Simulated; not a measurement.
TlI: the effect of functional

Crystal: TlI.

```xyz
2
Lattice="4.2532 0.0000 0.0000 0.0000 4.2532 0.0000 0.0000 0.0000 4.2532" Properties=species:S:1:pos:R:3 pbc="T T T"
Tl    0.0000    0.0000    0.0000
I     2.1266    2.1266    2.1266
```

The cell isn't the ideal one: volume scaled by 1.04.

Alike in all runs:

| Property | Result |
| --- | --- |
| Program | unnamed code |
| Task | single point |
| Potentials or basis | built-in PAW |
| k mesh | 6 × 6 × 6 |
| Occupations | fermi-dirac, width 0.05 eV |
| Spin | no spin polarisation |

```tsv
functional	cutoff	gap on the mesh (eV)	pressure (GPa)
PBE	420 eV (not typed: the program's choice for these potentials)	?	?
PBEsol	420 eV (not typed: the program's choice for these potentials)	1.65	-1.5
r2SCAN	500 eV (not typed: the program's choice for these potentials)	2.09	-0.1
```

Question: What does the run with functional PBE give?

Answer: gap on the mesh 1.75 eV; pressure 0.4 GPa.

Caveats: spin-orbit coupling is left out, which as a rule narrows the gap of such compounds by several tenths of an eV; the PAW data sets come from PBE, with cores solved anew for the run's functional, which leaves a small shift of forces and pressure (some runs).

A k mesh can miss the band edges.

Wall-clock times with 2 atoms in the input: PBE single point, 1.7 s; PBEsol single point, 2.4 s; r2SCAN single point, 5.4 s. They ran on 2 threads of Arm Neoverse N1. This isn't a like-for-like benchmark. The hosts were shared with other jobs. The program was a development build.
